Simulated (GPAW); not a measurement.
# AlN (P6_3mc) in GPAW: notebook, part 2 of 2

GPAW 26.7.0. The steps go on from the part before.

## (3) Relaxation of cell and atoms, PBE+D3

run.py

```python
from ase import Atoms
from ase.calculators.mixing import SumCalculator
from ase.filters import FrechetCellFilter
from ase.io import write
from ase.optimize import BFGS
from dftd3.ase import DFTD3
from gpaw import GPAW, PW

atoms = Atoms(['Al', 'Al', 'N', 'N'],
              cell=[[3.113, 0.0, 0.0],
                    [-1.5565, 2.695937082, 0.0],
                    [0.0, 0.0, 4.981]],
              scaled_positions=[[0.6666666667, 0.3333333333, 0.5],
                                [0.3333333333, 0.6666666667, 0.0],
                                [0.6666666667, 0.3333333333, 0.88],
                                [0.3333333333, 0.6666666667, 0.38]],
              pbc=True)

calc = GPAW(mode=PW(800),
            xc='PBE',
            kpts={'size': (7, 7, 4), 'gamma': True},
            occupations={'name': 'fermi-dirac', 'width': 0.05},
            nbands=18,
            convergence={'density': 1e-05, 'energy': 1e-05},
            maxiter=150,
            txt='gpaw.txt')
atoms.calc = SumCalculator([calc, DFTD3(method='pbe', damping='d3zero')])
opt = BFGS(FrechetCellFilter(atoms), trajectory='relax.traj', logfile='-')
done = opt.run(fmax=0.02, steps=40)
calc.write('gs.gpw')
write('result.traj', atoms)
print('Converged:', done)
print('Cell:', atoms.cell.cellpar().round(4))
print('Volume:', round(atoms.get_volume(), 4))
print(atoms.get_scaled_positions().round(5))
```

Potentials or basis: GPAW PAW data sets (gpaw-data 1.2.1), pw.

Started as:

```bash
$ OMP_NUM_THREADS=1 python run.py
```

gpaw.txt:

```text
__  _  _
 | _ |_)|_||  |
 |__||  | ||/\| - 26.7.0

Input parameters:
  mode=PW(ecut=800.0),
  convergence={'density': 1e-05, 'energy': 1e-05},
  kpts=MonkhorstPack(size=(7, 7, 4), gamma=True),
  maxiter=150,
  nbands=18,
  occupations=Occupations(name='fermi-dirac', width=0.05),
  xc=XC(name='PBE')

Diagonalizing LCAO Hamiltonian
Converting LCAO to pw mode

           N

           Al
        N

        Al

Atoms  # Å, Bohr magnetons
|   | symbol |         x |        y |        z |    initial magnetic moments |
|---|--------|-----------|----------|----------|-----------------------------|
| 0 |     Al |  1.556500 | 0.898646 | 2.490500 | ( 0.0000,  0.0000,  0.0000) |
| 1 |     Al | -0.000000 | 1.797291 | 0.000000 | ( 0.0000,  0.0000,  0.0000) |
| 2 |      N |  1.556500 | 0.898646 | 4.383280 | ( 0.0000,  0.0000,  0.0000) |
| 3 |      N | -0.000000 | 1.797291 | 1.892780 | ( 0.0000,  0.0000,  0.0000) |

Unit cell  # Å
| periodic |         x |        y |        z |  lengths |     angles |
|----------|-----------|----------|----------|----------|------------|
|      yes |  3.113000 | 0.000000 | 0.000000 | 3.113000 |  90.000000 |
|      yes | -1.556500 | 2.695937 | 0.000000 | 3.113000 |  90.000000 |
|      yes |  0.000000 | 0.000000 | 4.981000 | 4.981000 | 120.000000 |

Number of symmetries: 6
Symmetry operations  # r_c * U_cc + t_c -> r_c
|   | kind |            matrix            |
|---|------|------------------------------|
| 0 |  σ   |  1, 1, 0,  0,-1, 0,  0, 0, 1 |
| 1 |  E   |  1, 0, 0,  0, 1, 0,  0, 0, 1 |
| 2 |  C3  |  0, 1, 0, -1,-1, 0,  0, 0, 1 |
| 3 |  σ   |  0,-1, 0, -1, 0, 0,  0, 0, 1 |
| 4 |  σ   | -1, 0, 0,  1, 1, 0,  0, 0, 1 |
| 5 |  C3  | -1,-1, 0,  1, 0, 0,  0, 0, 1 |

BZ-sampling:
  Number of BZ points: 196
  Number of IBZ points: 28
[... 182 lines left out ...]
Gap: 4.231 eV
Transition (v -> c):
  (s=0, k=0, n=7, [0.00, 0.00, 0.00]) -> (s=0, k=0, n=8, [0.00, 0.00, 0.00])
No difference between direct/indirect transitions

Stress tensor  # eV/Ang^3
|         x |         y |         z |
|-----------|-----------|-----------|
| -0.025522 | -0.000000 | -0.000000 |
| -0.000000 | -0.025522 |  0.000000 |
| -0.000000 |  0.000000 | -0.035404 |

Forces  # eV/Ang
|        x |       y |        z |
|----------|---------|----------|
|  0.00000 | 0.00000 | -0.13282 |  # Al   0
| -0.00000 | 0.00000 | -0.13281 |  # Al   1
| -0.00000 | 0.00000 |  0.13349 |  # N    2
|  0.00000 | 0.00000 |  0.13277 |  # N    3

Interpolating wave functions to new cell

           N

           Al
        N

        Al

Atoms  # Å, Bohr magnetons
|   | symbol |         x |        y |         z |    initial magnetic moments |
|---|--------|-----------|----------|-----------|-----------------------------|
| 0 |     Al |  1.556951 | 0.898906 |  2.490525 | ( 0.0000,  0.0000,  0.0000) |
| 1 |     Al | -0.000000 | 1.797812 | -0.001751 | ( 0.0000,  0.0000,  0.0000) |
| 2 |      N |  1.556951 | 0.898906 |  4.388165 | ( 0.0000,  0.0000,  0.0000) |
| 3 |      N | -0.000000 | 1.797812 |  1.895879 | ( 0.0000,  0.0000,  0.0000) |
[... 909 lines left out ...]
Gap: 4.131 eV
Transition (v -> c):
  (s=0, k=0, n=7, [0.00, 0.00, 0.00]) -> (s=0, k=0, n=8, [0.00, 0.00, 0.00])
No difference between direct/indirect transitions

Stress tensor  # eV/Ang^3
|         x |         y |         z |
|-----------|-----------|-----------|
| -0.017845 | -0.000000 |  0.000000 |
| -0.000000 | -0.017845 | -0.000000 |
|  0.000000 |  0.000000 | -0.016278 |

Forces  # eV/Ang
|       x |       y |        z |
|---------|---------|----------|
| 0.00000 | 0.00000 |  0.00948 |  # Al   0
| 0.00000 | 0.00000 |  0.00949 |  # Al   1
| 0.00000 | 0.00000 | -0.00899 |  # N    2
| 0.00000 | 0.00000 | -0.00891 |  # N    3

Interpolating wave functions to new cell

           N

           Al
        N

        Al

Atoms  # Å, Bohr magnetons
|   | symbol |         x |        y |         z |    initial magnetic moments |
|---|--------|-----------|----------|-----------|-----------------------------|
| 0 |     Al |  1.560372 | 0.900881 |  2.496603 | ( 0.0000,  0.0000,  0.0000) |
| 1 |     Al | -0.000000 | 1.801763 | -0.003920 | ( 0.0000,  0.0000,  0.0000) |
| 2 |      N |  1.560372 | 0.900881 |  4.404911 | ( 0.0000,  0.0000,  0.0000) |
| 3 |      N | -0.000000 | 1.801763 |  1.904361 | ( 0.0000,  0.0000,  0.0000) |
[... 205 lines left out ...]
Stress tensor  # eV/Ang^3
|         x |         y |         z |
|-----------|-----------|-----------|
| -0.017088 | -0.000000 | -0.000000 |
| -0.000000 | -0.017088 |  0.000000 |
| -0.000000 | -0.000000 | -0.016508 |

Forces  # eV/Ang
|        x |        y |        z |
|----------|----------|----------|
|  0.00000 | -0.00000 | -0.00421 |  # Al   0
| -0.00000 |  0.00000 | -0.00421 |  # Al   1
|  0.00000 |  0.00000 |  0.00468 |  # N    2
| -0.00000 | -0.00000 |  0.00469 |  # N    3

# Writing to gs.gpw (mode='')
```

Results:

* Free energy: -30.3590 eV
* Relaxed volume: 10.55 Å³/atom
* Relaxed cell: a = 3.121 Å, b = 3.121 Å, c = 5.001 Å, α = 90.00°, β = 90.00°, γ = 120.00°
* Space group after relaxing (to 0.05 Å): P6_3mc (No. 186)
* Energy gained by relaxing: 1.2 meV/atom
* Ionic steps: 6
* Pressure after relaxing: 0.0 GPa
* Largest force after relaxing: 0.007 eV/Å
* Band gap on the k mesh: 4.13 eV, direct
* Dispersion energy per atom: -0.160 eV

Forces in eV/Å, atoms in the order of the input:
```
Al   0.000  0.000  0.007
Al   0.000  0.000  0.007
N    0.000  0.000 -0.006
N    0.000  0.000 -0.006
```

Stress tensor (GPa, compression positive):
```
-0.08  0.00  0.00
 0.00 -0.08  0.00
 0.00  0.00  0.06
```

Step by step:
| step | energy change (eV) | largest force (eV/Å) | pressure (GPa) | volume (Å³) |
| --- | --- | --- | --- | --- |
| 1 | 0.0000 | 0.1231 | 1.85 | 41.80 |
| 2 | -0.0016 | 0.0688 | 1.56 | 41.86 |
| 3 | -0.0036 | 0.0314 | 0.80 | 42.01 |
| 4 | -0.0039 | 0.0361 | 0.55 | 42.06 |
| 5 | -0.0047 | 0.0204 | 0.04 | 42.17 |
| 6 | -0.0049 | 0.0067 | -0.03 | 42.18 |

Final structure:
```
CELL_PARAMETERS angstrom
3.12074 0.00000 0.00000
-1.56037 2.70264 0.00000
0.00000 0.00000 5.00105
ATOMIC_POSITIONS crystal
Al 0.66667 0.33333 0.49922
Al 0.33333 0.66667 0.99922
N 0.66667 0.33333 0.88080
N 0.33333 0.66667 0.38079
```

Caveat: the real-space grid changes only in steps as the cell moves. Zero-point motion and thermal expansion aren't in these numbers.
